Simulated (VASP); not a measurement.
# MgTe (Fm-3m) in VASP: notebook, part 2 of 3

VASP 6.6.1. Earlier steps stand in the parts before.

## Step 4: Single point, PBE (strained and moved within the space group)

Contents of INCAR:

```
SYSTEM = MgTe
PREC = Accurate
ENCUT = 520
EDIFF = 1E-6
ISMEAR = 0
SIGMA = 0.05
LREAL = .FALSE.
LASPH = .TRUE.
NELM = 100
ALGO = Fast
ISIF = 2
LWAVE = .FALSE.
LCHARG = .FALSE.
GGA = PE
NBANDS = 11
```

Contents of KPOINTS:

```
regular mesh
0
G
  10 10 10
  0 0 0
```

Contents of POSCAR:

```
MgTe
1.0
    0.0000000000      3.0007221464      3.0007221464
    3.0007221464      0.0000000000      3.0007221464
    3.0007221464      3.0007221464      0.0000000000
Mg Te
1 1
Direct
    0.0000000000      0.0000000000      0.0000000000
    0.5000000000      0.5000000000      0.5000000000
```

Potentials or basis: VASP PAW PBE potentials, release 64 (Mg, Te).

On the command line:

```bash
$ cat potpaw_PBE.64/Mg/POTCAR potpaw_PBE.64/Te/POTCAR > POTCAR
$ mpirun -np 1 vasp_std > vasp.out
```

OUTCAR:

```text
SYSTEM = MgTe
   PREC = Accurate
   ENCUT = 520
   EDIFF = 1E-6
   ISMEAR = 0
   LREAL = .FALSE.
   LASPH = .TRUE.
   NELM = 100
   ISIF = 2
   GGA = PE

 ion  position               nearest neighbor table
   1  0.000  0.000  0.000-   2 3.00   2 3.00   2 3.00   2 3.00   2 3.00   2 3.00
   2  0.500  0.500  0.500-   1 3.00   1 3.00   1 3.00   1 3.00   1 3.00   1 3.00

  LATTYP: Found a face centered cubic cell.
 ALAT       =     6.0014442928

  Lattice vectors:

 A1 = (   0.0000000000,   3.0007221464,   3.0007221464)
 A2 = (   3.0007221464,   0.0000000000,   3.0007221464)
 A3 = (   3.0007221464,   3.0007221464,   0.0000000000)

Analysis of symmetry for initial positions (statically):
=====================================================================
 Subroutine PRICEL returns:
 Original cell was already a primitive cell.

 Routine SETGRP: Setting up the symmetry group for a
 face centered cubic supercell.

 Subroutine GETGRP returns: Found 48 space group operations
 (whereof 48 operations were pure point group operations)
 out of a pool of 48 trial point group operations.

The static configuration has the point symmetry O_h .

Analysis of symmetry for dynamics (positions and initial velocities):
=====================================================================
 Subroutine PRICEL returns:
 Original cell was already a primitive cell.

 Routine SETGRP: Setting up the symmetry group for a
 face centered cubic supercell.

 Subroutine GETGRP returns: Found 48 space group operations
 (whereof 48 operations were pure point group operations)
 out of a pool of 48 trial point group operations.

The dynamic configuration has the point symmetry O_h .

 Subroutine INISYM returns: Found 48 space group operations
 (whereof 48 operations are pure point group operations),
 and found     1 'primitive' translations

----------------------------------------------------------------------------------------

                                     Primitive cell

  volume of cell :      54.0390

  direct lattice vectors                    reciprocal lattice vectors
     0.000000000  3.000722146  3.000722146    -0.166626557  0.166626557  0.166626557
     3.000722146  0.000000000  3.000722146     0.166626557 -0.166626557  0.166626557
     3.000722146  3.000722146  0.000000000     0.166626557  0.166626557 -0.166626557

  length of vectors
     4.243661956  4.243661956  4.243661956     0.288605663  0.288605663  0.288605663

  position of ions in fractional coordinates (direct lattice)
     0.000000000  0.000000000  0.000000000
     0.500000000  0.500000000  0.500000000

  ion indices of the primitive-cell ions
   primitive index   ion index
                 1           1
                 2           2

----------------------------------------------------------------------------------------

 KPOINTS: regular mesh

Automatic generation of k-mesh.
 Grid dimensions read from file:
 generate k-points for:   10   10   10

 Generating k-lattice:

  Cartesian coordinates                     Fractional coordinates (reciprocal lattice)
    -0.016662656  0.016662656  0.016662656     0.100000000  0.000000000  0.000000000
     0.016662656 -0.016662656  0.016662656     0.000000000  0.100000000  0.000000000
[... 41 lines left out ...]
   number of dos      NEDOS =    301   number of ions     NIONS =      2
   total plane-waves  NPLWV =  32768
   dimension x,y,z NGX =    32 NGY =   32 NGZ =   32
   dimension x,y,z NGXF=    64 NGYF=   64 NGZF=   64
   ions per type =               1   1
   NGX,Y,Z   is equivalent  to a cutoff of  12.54, 12.54, 12.54 a.u.
   NGXF,Y,Z  is equivalent  to a cutoff of  25.07, 25.07, 25.07 a.u.
 SYSTEM =  MgTe
   PREC   = accura    normal or accurate (medium, high low for compatibility)
   ISTART =      0    job   : 0-new  1-cont  2-samecut
   ICHARG =      2    charge: 1-file 2-atom 10-const
   ISPIN  =      1    spin polarized calculation?
   LNONCOLLINEAR =      F non collinear calculations
   LSORBIT =      F    spin-orbit coupling
   LASPH  =      T    aspherical Exc in radial PAW
   ENCUT  =  520.0 eV  38.22 Ry    6.18 a.u.   7.89  7.89  7.89*2*pi/ulx,y,z
   NELM   =    100;   NELMIN=  2; NELMDL= -5     # of ELM steps
   EDIFF  = 0.1E-05   stopping-criterion for ELM
   LREAL  =      F    real-space projection
   EDIFFG = 0.1E-04   stopping-criterion for IOM
   NSW    =      0    number of steps for IOM
   IBRION =     -1    ionic relax: 0-MD 1-quasi-New 2-CG
   NFREE  =      0    steps in history (QN), initial steepest desc. (CG)
   ISIF   =      2    stress and relaxation
   ISYM   =      2    0-nonsym 1-usesym 2-fastsym
   POTIM  = 0.5000    time-step for ionic-motion
   TEBEG  =    0.0;   TEEND  =   0.0 temperature during run
   PSTRESS=    0.0 pullay stress
   NELECT =       8.0000    total number of electrons
   NUPDOWN=      -1.0000    fix difference up-down
   EMIN   =  10.00;   EMAX   =-10.00  energy-range for DOS
   EFERMI =   0.00;   METHOD = LEGACY
   ISMEAR =     0;   SIGMA  =   0.05  broadening in eV -4-tet -1-fermi 0-gaus
   EFERMI_NEDOS =   21; number of points for ismear=-14 and -15
   IALGO  =     68    algorithm
   IMIX   =      4    mixing-type and parameters
     AMIX     =   0.40;   BMIX     =  1.00
     AMIX_MAG =   1.60;   BMIX_MAG =  1.00
  volume/ion in A,a.u.               =      27.02       182.34
  Fermi-wavevector in a.u.,A,eV,Ry     =   0.866036  1.636570 10.204608  0.750018
  Thomas-Fermi vector in A             =   1.984366
   LORBIT       =      0    0 simple, 1 ext, 2 COOP (PROOUT), +10 PAW based schemes
   GGA     = PE    functional components
   LHFCALC =     F    Hartree Fock is set to
   AEXX    =    0.0000 exact exchange contribution
   IVDW    =     0    specifies the selected vdW correction
   LEPSILON=     F    determine dielectric tensor
   LRPA    =     F    only Hartree local field effects (RPA)
 non-spin polarized calculation
 RMM-DIIS sequential band-by-band and
 Gauss-broadening in eV      SIGMA  =   0.05
  energy-cutoff  :      520.00
  volume of cell :       54.04
 maximum number of plane-waves:      1476
   NGX = 15   NGY = 15   NGZ = 15

 number of electron       8.0000000 magnetization

 Free energy of the ion-electron system (eV)
  ---------------------------------------------------
  ext. energy  EPLUGINS =         0.00000000
  ---------------------------------------------------
  free energy    TOTEN  =        -6.27377935 eV

  energy without entropy =       -6.27377935  energy(sigma->0) =       -6.27377935

 E-fermi :   4.5060     XC(G=0):  -8.9761

 val. band max:        4.2915337346   @ k =  -0.1000   0.1000   0.0000
 cond. band min:       4.7097206145   @ k =   0.5000   0.5000   0.0000
 fundamental gap:      0.4181868799
 Fermi energy:         4.5060068377

 k-point     1 :       0.0000    0.0000    0.0000
  band No.  band energies     occupation
      1      -6.9756      2.00000
      2       4.2907      2.00000
      3       4.2907      2.00000
      4       4.2907      2.00000
      5       6.3014      0.00000
      6      10.3142      0.00000
      7      10.3142      0.00000
      8      10.3142      0.00000
      9      12.4721      0.00000
     10      12.4727      0.00000
     11      12.5247      0.00000
[... 309 lines left out ...]
 k-point    24 :       0.4000    0.3000    0.0000
  band No.  band energies     occupation
      1      -5.9186      2.00000
      2       0.8326      2.00000
      3       2.5897      2.00000
      4       2.8708      2.00000
      5       5.8288      0.00000
      6       8.1515      0.00000
      7      11.9353      0.00000
      8      12.1886      0.00000
      9      13.5923      0.00000
     10      14.9979      0.00000
     11      16.0599      0.00000

 [... further k-points ...]

------------------------ aborting loop because EDIFF is reached ----------------------------------------

  FORCE on cell =-STRESS in cart. coord.  units (eV):
  Direction    XX          YY          ZZ          XY          YZ          ZX
  --------------------------------------------------------------------------------------
  -------------------------------------------------------------------------------------
  Total       -0.2208835     -0.2208835     -0.2208835      0.0000000      0.0000000      0.0000000
  in kB       -6.5488736     -6.5488736     -6.5488736      0.0000000      0.0000000      0.0000000
  external PRESSURE =      -6.5488736 kB  Pullay stress =       0.0000000 kB

 VOLUME and BASIS-vectors are now :
 -----------------------------------------------------------------------------
  energy-cutoff  :      520.00
  volume of cell :       54.04
      direct lattice vectors                 reciprocal lattice vectors
     0.000000000  3.000722146  3.000722146    -0.166626557  0.166626557  0.166626557
     3.000722146  0.000000000  3.000722146     0.166626557 -0.166626557  0.166626557
     3.000722146  3.000722146  0.000000000     0.166626557  0.166626557 -0.166626557

 POSITION                                       TOTAL-FORCE (eV/Angst)
 -----------------------------------------------------------------------------------
      0.00000      0.00000      0.00000        -0.000000      0.000000     -0.000000
      3.00072      3.00072      3.00072         0.000000     -0.000000      0.000000
 -----------------------------------------------------------------------------------
    total drift:                               -0.000000     -0.000000      0.000000

  FREE ENERGIE OF THE ION-ELECTRON SYSTEM (eV)
  ---------------------------------------------------
  free  energy   TOTEN  =        -6.2737793499 eV

  energy  without entropy=       -6.2737793499  energy(sigma->0) =       -6.27377935
```

OSZICAR:

```text
N       E                     dE             d eps       ncg     rms          rms(c)
DAV:   1     0.210501398064E+02    0.21050E+02   -0.30928E+03  1042   0.557E+02
DAV:   2    -0.509866621372E+01   -0.26149E+02   -0.24345E+02  1271   0.850E+01
DAV:   3    -0.647765408853E+01   -0.13790E+01   -0.13764E+01  1298   0.203E+01
DAV:   4    -0.649264867480E+01   -0.14995E-01   -0.14994E-01  1196   0.253E+00
DAV:   5    -0.649294970662E+01   -0.30103E-03   -0.30103E-03  1245   0.339E-01    0.316E+00
RMM:   6    -0.631484866332E+01    0.17810E+00   -0.11315E-01  1036   0.137E+00    0.209E+00
RMM:   7    -0.627503440616E+01    0.39814E-01   -0.10632E-01  1063   0.141E+00    0.827E-01
RMM:   8    -0.627378439690E+01    0.12500E-02   -0.67729E-03  1095   0.501E-01    0.106E-01
RMM:   9    -0.627375632543E+01    0.28071E-04   -0.90025E-04  1171   0.194E-01    0.575E-02
RMM:  10    -0.627377805512E+01   -0.21730E-04   -0.20654E-04  1234   0.916E-02    0.361E-02
RMM:  11    -0.627377948778E+01   -0.14327E-05   -0.25960E-05  1236   0.356E-02    0.253E-02
RMM:  12    -0.627377934987E+01    0.13790E-06   -0.49855E-06  1167   0.155E-02
   1 F= -.62737793E+01 E0= -.62737793E+01  d E =-.944088E-11
```

stdout:

```text
POSCAR found type information on POSCAR MgTe
 POSCAR found :  2 types and       2 ions
 scaLAPACK will be used
 LDA part: xc-table for (Slater+PW92), standard interpolation
 POSCAR, INCAR and KPOINTS ok, starting setup
 FFT: planning ... GRIDC
 FFT: planning ... GRID_SOFT
 FFT: planning ... GRID
 WAVECAR not read
 entering main loop
```

Run time: 11 s. Hardware: 1 thread of Intel Xeon Platinum 8488C (Sapphire Rapids), shared host; peak memory 0.18 GiB.

What came out:

```
Free energy            : -6.2738 eV
Pressure               : -0.7 GPa
Band gap on the k mesh : 0.42 eV, indirect (least direct gap 2.01 eV)
```

Levels at points of the mesh, in eV from the valence-band top:
| k point | band 1 | band 2 | band 3 | band 4 | band 5 | band 6 | band 7 | band 8 |
| --- | --- | --- | --- | --- | --- | --- | --- | --- |
| (0.00, 0.00, 0.00) | -11.27 | 0.00 | 0.00 | 0.00 | 2.01 | 6.02 | 6.02 | 6.02 |
| (0.50, 0.00, 0.00) | -10.20 | -4.70 | -0.48 | -0.48 | 3.16 | 4.43 | 4.43 | 5.96 |
| (0.50, 0.50, 0.00) | -9.88 | -3.94 | -1.75 | -1.75 | 0.42 | 3.18 | 9.85 | 9.85 |

Caveat: spin-orbit coupling is left out, which moves the levels of the heavy elements.

[end of part 2 of 3]
